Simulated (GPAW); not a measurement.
TiRh3:

```
Rh Ti
1.0
     3.82200    0.00000    0.00000
     0.00000    3.82200    0.00000
     0.00000    0.00000    3.82200
Rh Ti
3 1
Direct
  0.50000 0.50000 0.00000
  0.50000 0.00000 0.50000
  0.00000 0.50000 0.50000
  0.00000 0.00000 0.00000
```

```yaml
Program: GPAW 26.7.0
Task: relaxation of cell and atoms
Functional: PBEsol
Dispersion: D3(BJ)
Potentials_or_basis: PAW data sets generated in the run's folder for this functional
Cutoff: 600 eV
Basis: pw
k_mesh: 7 × 7 × 7
Occupations: fermi-dirac, width 0.05 eV
Spin: no spin polarisation
```

At the start: pressure -10.1 GPa; volume 13.96 Å³/atom.

Task: Where does the relaxation end?

Result: Over 4 steps the energy falls by 17.0 meV/atom and the volume is 13.41 Å³/atom (-3.9 %); space group Pm-3m (No. 221, to 0.05 Å).

Step by step:
| step | energy change (eV) | largest force (eV/Å) | pressure (GPa) | volume (Å³) |
| --- | --- | --- | --- | --- |
| 1 | 0.0000 | 0.0000 | -10.07 | 55.83 |
| 2 | -0.0285 | 0.0000 | -7.87 | 55.31 |
| 3 | -0.0678 | 0.0000 | 0.51 | 53.55 |
| 4 | -0.0680 | 0.0000 | -0.02 | 53.66 |

Final structure:
```yaml
crystal:
  lattice:
    - [3.77170, 0.00000, 0.00000]
    - [0.00000, 3.77170, 0.00000]
    - [0.00000, 0.00000, 3.77170]
  atoms:
    - { symbol: Rh, position: [0.50000, 0.50000, 0.00000] }
    - { symbol: Rh, position: [0.50000, 0.00000, 0.50000] }
    - { symbol: Rh, position: [0.00000, 0.50000, 0.50000] }
    - { symbol: Ti, position: [0.00000, 0.00000, 0.00000] }
```

Caveat: the real-space grid changes only in steps as the cell moves; pairwise dispersion overbinds metals, which lowers pressure and volume.

Time and hardware: the PBEsol+D3(BJ) cell relaxation behind this (4 atoms in its input) needed 2.3 min (wall time) on one thread of Intel Xeon Platinum 8488C (Sapphire Rapids). The host was shared with other jobs, which can slow a run.
